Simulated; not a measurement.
The system is BaAs2Rh2.

```
Ba Rh As
1.0
    -2.03061    2.03061    6.53015
     2.03061   -2.03061    6.53015
     2.03061    2.03061   -6.53015
Ba Rh As
1 2 2
Direct
  0.00000 0.00000 0.00000
  0.25000 0.75000 0.50000
  0.75000 0.25000 0.50000
  0.64524 0.64524 0.00000
  0.35476 0.35476 0.00000
```

The cell is a database's computed one.

```yaml
Program: an electronic-structure code
Task: relaxation of cell and atoms
Functional: PBE
Dispersion: D4
Potentials_or_basis: built-in PAW
Cutoff: "420 eV (not typed: the program's choice for these potentials)"
k_mesh: 9 × 9 × 9
Occupations: fermi-dirac, width 0.05 eV
Spin: no spin polarisation
```

At the start: volume 21.54 Å³/atom.

Q: Where does the relaxation end?

A: It ends after 5 steps and the volume is 20.80 Å³/atom (-3.5 %); space group I4/mmm (No. 139, to 0.05 Å).

The path:
| step | energy change (eV) | largest force (eV/Å) | volume (Å³) |
| --- | --- | --- | --- |
| 1 | 0.0000 | 0.3395 | 107.71 |
| 2 | -0.0248 | 0.2729 | 101.88 |
| 3 | -0.0409 | 0.0019 | 104.18 |
| 4 | -0.0411 | 0.0014 | 103.99 |
| 5 | -0.0402 | 0.0012 | 103.99 |

Final structure:
```xyz
5
Lattice="-2.0157 2.0157 6.3981 2.0157 -2.0157 6.3981 2.0157 2.0157 -6.3981" Properties=species:S:1:pos:R:3 pbc="T T T"
Ba    0.0000    0.0000    0.0000
Rh    2.0157    0.0000    3.1991
Rh    0.0000    2.0157    3.1991
As    0.0000    0.0000    8.2048
As    0.0000    0.0000    4.5914
```

Caveat: the plane-wave basis is chosen anew once the cell has moved, so the energies of steps on either side of that aren't comparable.

Cost: the PBE+D4 cell relaxation behind this (5 atoms in its input) took 15 s (wall time) on 2 threads of AMD EPYC 9R45 (Zen 5), with a peak memory of 0.68 GiB. The command was `dft run input.yaml --threads 2 --pin off --max-ram 5632MiB --backend cpu --events-out ev --progress --plain --runs-dir out`. The host was shared with other jobs. The program was a development build.
